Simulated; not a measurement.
# Cu3Au (Pm-3m): a single-point run

Aim: a sound single-point run of Cu3Au (Pm-3m). The structure is shown as the input types it.

Computed with an electronic-structure code (DFT PBE, spin-orbit coupling, plane waves, PAW, unless a step's input says otherwise).

1 further run of the same task is left out (it didn't finish). Runs told in other sessions of the task aren't counted.

## Step 1: The system as given

The structure is cubic, space group Pm-3m (No. 221). Conventional cell: a = 3.775 Å, b = 3.775 Å, c = 3.775 Å, α = 90.00°, β = 90.00°, γ = 90.00°. Cu (site symmetry 4/mmm) has 8 Cu at 2.67 Å and 4 Au at 2.67 Å in its first shell of neighbours. Au (site symmetry m-3m) has 12 Cu at 2.67 Å in its first shell of neighbours.

Structure file:

```xyz
4
Lattice="3.7750 0.0000 0.0000 0.0000 3.7750 0.0000 0.0000 0.0000 3.7750" Properties=species:S:1:pos:R:3 pbc="T T T"
Cu    0.0000    1.8875    1.8875
Cu    1.8875    0.0000    1.8875
Cu    1.8875    1.8875    0.0000
Au    0.0000    0.0000    0.0000
```

## Step 2: Input and run

Input file input.yaml:

```yaml
crystal:
  lattice:
    - [3.7749690497, 0.0, 0.0]
    - [0.0, 3.7749690497, 0.0]
    - [0.0, 0.0, 3.7749690497]
  atoms:
    - { symbol: Cu, position: [0.0, 0.5, 0.5] }
    - { symbol: Cu, position: [0.5, 0.0, 0.5] }
    - { symbol: Cu, position: [0.5, 0.5, 0.0] }
    - { symbol: Au, position: [0.0, 0.0, 0.0] }
basis:
  ecutwfc: 420
  ecutrho_ratio: 4
kpoints:
  mp_grid: { grid: [10, 10, 10] }
hamiltonian:
  xc: pbe
scf:
  occupations: { method: methfessel_paxton, width: 5.0 }
  max_iter: 80
output:
  forces: true
  stress: true
magnetization:
  noncollinear: true
  spin_orbit: true
```

The run is started by

```
> dft run input.yaml --threads 4 --pin off --max-ram 7168MiB --backend cpu --events-out ev --progress --plain --runs-dir out
```

Q: Will this input give a usable result? If not, why, and what should change?

The run converged and reported no error. Convergence says nothing about whether the input makes sense.

In the input, scf.occupations.method is methfessel_paxton; scf.occupations.width is 5.0. Occupations are smeared over electronvolts, wider than many features of the bands.

Run again and compare: set scf.occupations.method to gaussian and scf.occupations.width to 0.05.

Cost: of two timed runs behind this (inputs of 4 atoms), the shorter took 24 s of wall time and the longer 28 s, on 4 threads of Arm Neoverse V1. Of these: PBE single point with spin-orbit coupling, 24 s. The hosts were shared with other jobs. The program was a development build.
